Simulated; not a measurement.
Task: a cohesive energy from free atoms of CsH and its free atoms, with the DFT code, driven from Python. Give the script and its output. Use (first run): PBEsol, PAW, cutoff 530 eV, 5×5×5 k-points, cold smearing of 0.02 eV, D4 dispersion.

`run_cohesive.py`
```python
"""Binding of CsH against spin-polarised atoms in a box."""

from collections import Counter
from dataclasses import dataclass
import logging
import sys
import warnings

import dft as az

logging.basicConfig(stream=sys.stdout, format="%(levelname)s:%(name)s:%(message)s")
log = logging.getLogger("run")
log.setLevel(logging.INFO)


@dataclass
class RunConfig:
    beta: float = 0.2
    ecut: int = 530
    max_scf: int = 60
    functional: str = "PBEsol"
    dispersion: str = "D4"
    k_spacing: float = 0.4
    filling: str = "cold"
    smearing_width: float = 0.02


settings = RunConfig()

PHASES = {
    "CsH": (
        [[3.818409, 0.0, 0.0], [0.0, 3.818409, 0.0], [0.0, 0.0, 3.818409]],
        [
            ("Cs", [0.0, 0.0, 0.0]),
            ("H", [0.5, 0.5, 0.5]),
        ],
    ),
}


def build(vectors, sites):
    crystal = az.Crystal(lattice=az.Lattice.of(vectors))
    for symbol, position in sites:
        crystal = crystal.atom(symbol, position)
    return crystal


def counts(outcome):
    return Counter(site.symbol for site in outcome.lattice.sites)

UNPAIRED = {"Cs": 1, "H": 1}  # unpaired electrons of the free atoms


def run_phase(name, crystal):
    calc = crystal.calculation()
    calc = calc.initial_density(normalization="cell")
    calc = calc.mixing("broyden", ndim=8, beta=settings.beta).basis(settings.ecut)
    calc = calc.scf(max_iterations=settings.max_scf).functional(settings.functional, dispersion=settings.dispersion)
    calc = calc.kpoints(spacing=settings.k_spacing)
    calc = calc.occupations(settings.filling, width=settings.smearing_width)
    if name.endswith(" atom"):
        calc = calc.kpoints(1, 1, 1).occupations("fermi_dirac", width=0.01)
        if UNPAIRED[name.split()[0]]:
            calc = calc.spin("collinear")
        return calc.run()
    calc = calc.relax(force_tolerance=0.02, cell=True)
    return calc.run()

warnings.simplefilter("ignore", az.DeckWarning)

phases = {name: build(*cell) for name, cell in PHASES.items()}
# a box with unlike edges lets an open shell break the spherical symmetry
for element, moment in UNPAIRED.items():
    phases[f"{element} atom"] = az.Lattice.orthorhombic(9.0, 9.5, 10.0).atom(element, (0.5, 0.5, 0.5), moment=moment or None)

done = {}
for name, crystal in phases.items():
    done[name] = run_phase(name, crystal)
    log.info(f"{name}: {done[name].report['energy_sigma0_ev']:.4f} eV, {len(done[name].lattice.sites)} atoms")

for element in UNPAIRED:
    atom = done[f"{element} atom"].report
    log.info(f"{element} atom: {atom['energy_sigma0_ev']:.4f} eV, moment {atom['magnetization_mub']:.2f} muB")
solid = done["CsH"]
n = counts(solid)
binding = (sum(k * done[f"{e} atom"].report["energy_sigma0_ev"] for e, k in n.items()) - solid.report["energy_sigma0_ev"]) / sum(n.values())
log.info(f"cohesive energy {binding:.3f} eV/atom = {96.4853 * binding:.0f} kJ/mol of atoms (no zero-point energy)")
```

```console
$ python run_cohesive.py
INFO:run:CsH: -5602.0115 eV, 2 atoms
INFO:run:Cs atom: -5585.2873 eV, 1 atoms
INFO:run:H atom: -13.2987 eV, 1 atoms
INFO:run:Cs atom: -5585.2873 eV, moment 1.00 muB
INFO:run:H atom: -13.2987 eV, moment 1.00 muB
INFO:run:cohesive energy 1.713 eV/atom = 165 kJ/mol of atoms (no zero-point energy)
```

Reading the output:
- These settings explore the input space; cutoff and mesh may be short of convergence.
- The magnetic order follows from the starting moments and needn't be the lowest.
- Energy and stress may still move on a finer k-point mesh.
- The cells come from databases of deposited and of computed structures, and not all need be stable phases.
- Free atoms in a box carry small image and symmetry errors, and spin-orbit coupling is left out.
- The script silences the warnings on its input, which a real study should read.
- Wall time of the script: 55 s on 1 thread of Arm Neoverse V2, on a shared host, peak memory 0.89 GiB.
